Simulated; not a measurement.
# Energy and pressure of HfCo₂ against volume, without spin

Method: DFT PBE, scalar-relativistic, plane waves, PAW.

```yaml
crystal:
  lattice:
    - [0.00000, 3.44900, 3.44900]
    - [3.44900, 0.00000, 3.44900]
    - [3.44900, 3.44900, 0.00000]
  atoms:
    - { symbol: Hf, position: [0.50000, 0.50000, 0.50000] }
    - { symbol: Hf, position: [0.75000, 0.75000, 0.75000] }
    - { symbol: Co, position: [0.12500, 0.12500, 0.12500] }
    - { symbol: Co, position: [0.62500, 0.12500, 0.12500] }
    - { symbol: Co, position: [0.12500, 0.12500, 0.62500] }
    - { symbol: Co, position: [0.12500, 0.62500, 0.12500] }
```

```
plane-wave cutoff : 420 eV
Γ-centred k-mesh  : 10×10×10
occupation rule   : Gaussian smearing, 0.1 eV
spin treatment    : unpolarised
```

The cell is scaled evenly at fixed fractional positions, V₀ being the volume of the cell shown; start: no spin polarisation. Energies are extrapolated to zero smearing. A spin-polarised state can lie lower, at larger volumes above all.

```csv
V/V₀,E above lowest (meV/atom),P (GPa)
0.800,416.3,64.0
0.860,165.3,35.7
0.920,37.4,15.5
0.960,3.0,5.2
1.000,0.0,-3.0
1.040,22.3,-9.6
1.100,92.7,-17.2
1.180,236.4,-24.1
```

Cost: 8 runs of about 2.9 core-minutes in all, on Arm Neoverse V1 (shared hosts).